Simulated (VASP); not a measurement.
Wanted: the native input for a VASP 6.6.1 run.

| Item | Value |
| --- | --- |
| Task | single point |
| Functional | PBEsol |
| Potentials or basis | VASP PAW PBE potentials, release 64 (Be, Te) |
| Cutoff | 520 eV |
| k mesh | 9 × 9 × 8 |
| Occupations | gaussian, width 0.02 eV |
| Spin | no spin polarisation |
| Dipole correction | no |
| Further INCAR settings | ALGO = Fast; EDIFF = 1e-06; NBANDS = 11; ISYM = 0 |

The structure of BeTe lies in POSCAR:

```
BeTe
1.0
    3.9832742200      0.0000000044      0.0002460905
   -1.9916371062      3.4496166669     -0.0002460904
    1.9918358911     -1.1499869879      3.2293605962
Be Te
1 1
Direct
    0.0002975687     -0.0002975687     -0.0009026961
    0.7497024313      0.2502975687      0.7509026961
```

One way to write it, as run:

INCAR

```
ALGO     = Fast           # electronic algorithm
EDIFF    = 1E-6           # SCF threshold, eV
ENCUT    = 520            # plane-wave cutoff, eV
GGA      = PS             # functional
ISIF     = 2              # what is computed and relaxed
ISMEAR   = 0              # smearing method
ISYM     = 0            
LASPH    = True           # aspherical terms in the spheres
LCHARG   = False          # write CHGCAR
LREAL    = False          # projectors in reciprocal space
LWAVE    = False          # write WAVECAR
NBANDS   = 11             # bands
NELM     = 100            # most SCF steps
PREC     = Accurate       # precision mode
SIGMA    = 0.02           # smearing width, eV
```

KPOINTS

```
k-points
0
Gamma
  9 9 8
```

Potentials or basis: VASP PAW PBE potentials, release 64 (Be, Te).

Launch:

```bash
$ cat potpaw_PBE.64/Be/POTCAR potpaw_PBE.64/Te/POTCAR > POTCAR
$ mpirun -np 1 vasp_std > vasp.out
```

It gave:

```
Pressure               : -0.2 GPa
Band gap on the k mesh : 1.84 eV, indirect (least direct gap 3.53 eV)
```

Caveat: the PAW data sets were made with another functional, which shifts forces and pressure a little; spin-orbit coupling is left out, which moves the levels of the heavy elements; an odd mesh through Γ misses points on the zone boundary, where band edges often lie.

Run time: 61 s on 1 thread of Intel(R) Xeon(R) 6975P-C (Granite Rapids), with other jobs on the host, peak memory 0.3 GiB.
